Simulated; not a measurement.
Nb3In:

```
In Nb
1.0
     1.73763   -2.32510    0.00000
     1.73763    2.32510    0.00000
     0.00000    0.00000    9.45286
In Nb
1 3
Direct
  0.00000 0.00000 0.00000
  0.50000 0.50000 0.25668
  0.00000 0.00000 0.50000
  0.50000 0.50000 0.74332
```

The cell comes from a database or a generator and needn't be the stable form of this composition.

| Item | Value |
| --- | --- |
| Program | unnamed code |
| Task | single point |
| Functional | PBEsol |
| Potentials or basis | all-electron LAPW, scalar-relativistic |
| Cutoff | 237 eV (chosen from the basis error) |
| Basis error allowed | 0.001 eV/atom |
| k mesh | 10 × 10 × 3 |
| Occupations | fermi-dirac, width 0.05 eV |
| Spin | no spin polarisation |

On this cell: pressure -5.7 GPa; largest force 0.205 eV/Å; band gap on the k mesh none (metal or under the smearing width).

The same run follows on a disturbed copy (atoms moved at random, drawn with an rms of 0.05 Å):

```
CELL_PARAMETERS angstrom
1.73763 -2.32510 0.00000
1.73763 2.32510 0.00000
0.00000 0.00000 9.45286
ATOMIC_POSITIONS crystal
In 0.99665 0.99221 0.00104
Nb 0.49160 0.51636 0.25332
Nb 0.99387 0.98519 0.50341
Nb 0.49957 0.50369 0.74353
```

Question: What does the disturbed cell give?

Answer: The energy (extrapolated to zero smearing) moves by +7.9 meV/atom; pressure -5.7 GPa; largest force 0.606 eV/Å; band gap on the k mesh none (metal or under the smearing width).

Forces on the atoms (eV/Å):
```
In   0.116  0.004 -0.160
Nb  -0.161 -0.141  0.567
Nb   0.179  0.212 -0.315
Nb  -0.134 -0.075 -0.092
```

Stress tensor (GPa, compression positive):
```
-5.47 -0.05 -0.12
-0.05 -5.42  0.27
-0.12  0.27 -6.16
```

Run times: of two timed runs behind this (PBEsol single point; inputs of 4 atoms), the shorter took 47 s of wall time and the longer 3.8 min, on 2 threads of Arm Neoverse V1. Launch command: `dft run input.yaml --threads 2 --pin off --max-ram 8192MiB --backend cpu --events-out ev --progress --plain --runs-dir out`. The hosts were shared with other jobs. The program was a development build.
